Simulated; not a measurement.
VPO₅, one structure, two calculations

Cell: a Materials Project structure (computed, not necessarily an observed phase), atoms as given.

Space group Cc (No. 9); a = 7.2330, b = 6.9390, c = 7.2322 Å, β = 116.93°.

```
site  Wyckoff  site symmetry       x       y       z
   V       4a              1  0.7144  0.2326  0.4649
   P       4a              1  0.5040  0.3730  0.7536
  O5       4a              1  0.1650  0.0039  0.9224
  O6       4a              1  0.8384  0.9943  0.5819
  O9       4a              1  0.4057  0.7559  0.3555
 O10       4a              1  0.6134  0.7573  0.1653
 O13       4a              1  0.5144  0.1589  0.2644
```

One atom of each set is listed; the run and its k-mesh use a cell of 14 atoms with edges of 5.01, 5.01, 7.23 Å.

First run. Method: Kohn–Sham DFT, PBE, plane waves and PAW, scalar-relativistic, 420 eV cutoff, Γ-centred 5×5×4 k-points, Fermi–Dirac smearing 0.02 eV.

```json
{"site": "V", "V_zz (10²¹ V/m²)": "-2.09", "η": "0.85"}
{"site": "P", "V_zz (10²¹ V/m²)": "-1.24", "η": "0.91"}
{"site": "O5", "V_zz (10²¹ V/m²)": "9.26", "η": "0.06"}
{"site": "O6", "V_zz (10²¹ V/m²)": "9.52", "η": "0.02"}
{"site": "O9", "V_zz (10²¹ V/m²)": "9.79", "η": "0.27"}
{"site": "O10", "V_zz (10²¹ V/m²)": "10.01", "η": "0.21"}
{"site": "O13", "V_zz (10²¹ V/m²)": "-1.21", "η": "0.73"}
```

Second run. The same atoms and settings, except that the functional is r2SCAN and the cutoff is 500 eV.

Task: What does the second run give?

Result: 

```tsv
site	V_zz	η	change of V_zz
V	-1.93	0.91	+0.16
P	-1.28	0.92	-0.04
O5	9.51	0.02	+0.25
O6	9.77	0.04	+0.25
O9	10.00	0.27	+0.21
O10	10.22	0.21	+0.21
O13	0.78	0.99	–
```

The largest change of V_zz along a kept axis is on O6, from 9.52 to 9.77. The whole tensor moves most on O13, by 0.44 along its most changed direction. In per cent, |V_zz| changes by -7 on V, +4 on P, +2 to +3 on O (all sites that start above 0.5, bar those whose gradient vanishes or changes sign or whose main axis turns by over 40°). On O13 the largest principal value lies along another axis in the second run, so the two V_zz can't be compared directly.

For the first run: At this cell the PBE pressure is 6 GPa, so with PBE the cell would grow if it were relaxed. The entry's cell may itself be off. The largest force is 0.7 eV/Å, so the atoms aren't at the calculated equilibrium and relaxing them would move these values.
For the second run: The largest force is 1.0 eV/Å, so the atoms aren't at the calculated equilibrium and relaxing them would move these values.

Of two timed runs behind this (inputs of 14 atoms), the shorter took 46 s of wall time and the longer 81 s, on one thread of Arm Neoverse V2. Launch command: `dft run input.yaml --threads 1 --pin off --max-ram 2560MiB --backend cpu --events-out ev --progress --plain --runs-dir out`. The hosts were shared with other jobs. The program was a development build.
